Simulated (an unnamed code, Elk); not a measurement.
**Density of states of CsH**

```xyz
2
Lattice="3.8184 0.0000 0.0000 0.0000 3.8184 0.0000 0.0000 0.0000 3.8184" Properties=species:S:1:pos:R:3 pbc="T T T"
Cs    0.0000    0.0000    0.0000
H     1.9092    1.9092    1.9092
```

Structure from Materials Project entry mp-632319 (possibly hypothetical), not relaxed further.

Spin–orbit coupling is left out, though it moves levels of the heavy atoms by tenths of an eV or more.

All numbers below come from DFT, TB-mBJ exchange potential with LDA correlation, all-electron APW+lo, Dirac cores, scalar-relativistic bands (Elk 11.2.3 with local patches).

Numerical set-up: a Γ-centred 6×6×6 k mesh, Fermi–Dirac smearing of 0.0272 eV, R·Kmax = 8 on the mean sphere radius, lmax = 10, no spin polarisation; Elk's stock basis has no local orbital for empty d or f shells, so empty levels can lie too high; the energy settled, though the test on the potential was never met; the unnamed code's LAPW agrees with Elk's plain run of this crystal within 0.15 eV in the gap (where the two part, Elk's levels and gaps are left out).

**Question.** Which of the resolved shells contributes most in the top eV of the valence band?

**Answer.** H s, with 40 % of all states there; Cs p follows with 3 %.

**Question.** Tabulate the density of states.

**Answer.** States per eV and cell, averaged over 0.6 eV, from -9.1 to 6.9 eV, with energies (bin centres) from the valence-band top; empty bins are left out. The partial columns, the largest 3 alone, are parts inside the muffin-tin spheres by angular momentum, or the part between the spheres (interstitial), summed over atoms of an element.
| E (eV) | total | interstitial | Cs p | Cs d |
| --- | --- | --- | --- | --- |
| -8.9 | 2.13 | 0.40 | 1.72 | 0.00 |
| -8.3 | 4.10 | 0.67 | 3.42 | 0.00 |
| -7.7 | 3.81 | 0.46 | 3.34 | 0.00 |
| -7.1 | 0.34 | 0.04 | 0.30 | 0.00 |
| -1.4 | 0.06 | 0.03 | 0.00 | 0.00 |
| -0.8 | 1.97 | 1.08 | 0.06 | 0.04 |
| -0.2 | 1.43 | 0.77 | 0.05 | 0.03 |
| 3.8 | 0.01 | 0.01 | 0.00 | 0.00 |
| 4.4 | 0.63 | 0.42 | 0.00 | 0.18 |
| 5.0 | 2.58 | 1.67 | 0.04 | 0.75 |
| 5.6 | 2.68 | 1.65 | 0.06 | 0.88 |
| 6.2 | 1.67 | 0.96 | 0.04 | 0.58 |
| 6.7 | 2.01 | 1.12 | 0.03 | 0.75 |

Run times: 3 timed runs behind this (inputs of 2 atoms; 1 unconverged or failed). Wall time, on one thread of Arm Neoverse N1 or Arm Neoverse V1, for example: unnamed code, 5.7 s. The hosts were shared, and the unnamed code was a development build.
